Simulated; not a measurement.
GdZn (Pm-3m); start Gd1↑ Gd2↓; collinear moments without spin–orbit coupling.

```
Gd Zn
1.0
     0.00000    3.61800    3.61800
     3.61800    0.00000    0.00000
     0.00000    3.61800   -3.61800
Gd Zn
2 2
Direct
  0.00000 0.00000 0.00000
  0.50000 0.00000 0.50000
  0.50000 0.50000 0.00000
  0.00000 0.50000 0.50000
```

The geometry is a structure as deposited in COD, repeated to hold the magnetic orders, held fixed and not relaxed.

Functional, mesh and filling: PBE, 6×8×6 k mesh, Fermi–Dirac smearing of 0.05 eV. PAW means the program on its default frozen-core files. Site moments are integrated in spheres about the atoms. Start moments (μB): Gd1 7, Gd2 -7.

The self-consistent cycle went as follows.

| iteration | Harris–Foulkes energy less the last (meV) | density residual (eV) | M (μB) | ∫|m| (μB) |
| --- | --- | --- | --- | --- |
| 1 | 4611.490 | 3.1e+00 | 0.0000 | 15.3288 |
| 2 | 12401.419 | 1.9e+00 | 0.0000 | 13.8262 |
| 3 | 5563.108 | 1.6e+00 | 0.0000 | 14.9447 |
| 4 | 3450.855 | 1.0e+00 | 0.0000 | 14.8261 |
| 5 | 1740.117 | 1.0e-01 | 0.0000 | 14.6917 |
| 6 | 864.436 | 1.7e-02 | 0.0000 | 14.6152 |
| 7 | 425.195 | 8.2e-02 | 0.0000 | 14.4924 |
| 8 | 208.340 | 9.6e-04 | 0.0000 | 14.6014 |
| 9 | 108.758 | 2.0e-03 | 0.0000 | 14.6022 |
| 10 | 58.108 | 3.7e-03 | 0.0000 | 14.6079 |
| 11 | 30.496 | 3.2e-03 | 0.0000 | 14.6051 |
| 12 | 15.687 | 1.6e-04 | 0.0000 | 14.5902 |
| 13 | 7.829 | 4.9e-04 | 0.0000 | 14.5990 |
| 14 | 3.985 | 4.4e-05 | 0.0000 | 14.5943 |
| 15 | 1.938 | 1.8e-05 | 0.0000 | 14.5949 |
| 16 | 0.984 | 1.6e-06 | 0.0000 | 14.5959 |
| 17 | -0.006 | 1.7e-05 | 0.0000 | 14.5953 |
| 18 | -0.003 | 1.8e-05 | 0.0000 | 14.5984 |
| 19 | -0.001 | 7.3e-06 | 0.0000 | 14.5980 |
| 20 | 0.000 | 2.2e-07 | 0.0000 | 14.5973 |
| 21 | 0.000 | 1.4e-08 | 0.0000 | 14.5970 |

Site moments (μB): Gd1 7.05, Gd2 -7.05, Zn3 0.00, Zn4 0.00. Cell moment 0.00 μB.

Without U a semilocal functional puts the f levels too near the Fermi level, which can change moments and the order of magnetic states; site and cell moments are spin moments. The runs typed with the search for lower states off end where their start leads. With open f shells a run can end in a state that isn't the lowest. The magnetic state is the one that this cell and start allow. It needn't be the compound's measured order, which may need a larger cell or be absent.

Timing: the run behind this (4 atoms in its input) needed 18 s of wall time on 2 threads of Arm Neoverse V1, with a peak memory of 0.57 GiB. Launch command: `dft run input.yaml --threads 2 --pin off --max-ram 6144MiB --backend cpu --events-out ev --progress --plain --runs-dir out`. The host was shared with other jobs. The program was a development build.
